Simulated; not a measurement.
**CaF2 — Ca-43 NMR of the central transition**

Cell: a computed structure from the Materials Project (it need not be an observed phase), atoms as given.

Space group Pnma (No. 62); a = 5.9291, b = 3.5636, c = 6.9918 Å.

```csv
site,Wyckoff,site symmetry,x,y,z
Ca,4c,.m.,0.2491,0.2500,0.8881
F5,4c,.m.,0.4786,0.2500,0.1657
F9,4c,.m.,0.6435,0.7500,0.4265
```

One atom of each set is listed.

Method: Kohn–Sham DFT, PBE, plane waves and PAW (field gradients read without the response of the frozen cores, which leaves them typically 4 to 6 % off), scalar-relativistic, 420 eV cutoff, Γ-centred 4×6×3 k-points, Fermi–Dirac smearing 0.02 eV.

Ca-43 has I = 7/2 and Q = -40.80 mb (Pyykkö 2018); at 7.05 T its Larmor frequency is ν₀ = 20.2 MHz. Only the quadrupole interaction is simulated: positions count from each site's isotropic chemical shift, and J coupling is left out, as are shift anisotropy and dipolar coupling, which fast spinning averages.

(1) Simulate the second-order pattern (fast magic-angle spinning, Gaussian broadening 0.03 kHz) of site Ca (9 F at 2.29–2.72 Å).

## Answers

(1) The calculation gives C_Q = 1.73 MHz and η = 0.73, so ν_Q = 0.124 MHz and the centre of gravity lies at -22.1 ppm (-0.447 kHz).

offset (kHz), height and a bar:
```
   -1.082          0 
   -1.033          4 #
   -0.984          8 ##
   -0.935         10 ###
   -0.886         20 ######
   -0.837         22 #######
   -0.788         24 #######
   -0.739         26 ########
   -0.690         29 #########
   -0.641         33 ##########
   -0.591         45 ##############
   -0.542        100 ##############################
   -0.493         80 ########################
   -0.444         80 ########################
   -0.395         86 ##########################
   -0.346         62 ###################
   -0.297         51 ###############
   -0.248         45 ##############
   -0.199         41 ############
   -0.150         37 ###########
   -0.100         34 ##########
   -0.051         32 ##########
   -0.002         11 ###
    0.047          0
```

Run time: the run behind this (12 atoms in its input) took 14 s (wall time) on one thread of Intel Xeon Platinum 8259CL (Skylake/Cascade Lake), with a peak memory of 0.51 GiB. Launch command: `dft run input.yaml --threads 1 --pin off --max-ram 3072MiB --backend cpu --events-out ev --progress --plain --runs-dir out`. The host was shared, so the time is rough. The program was a development build.
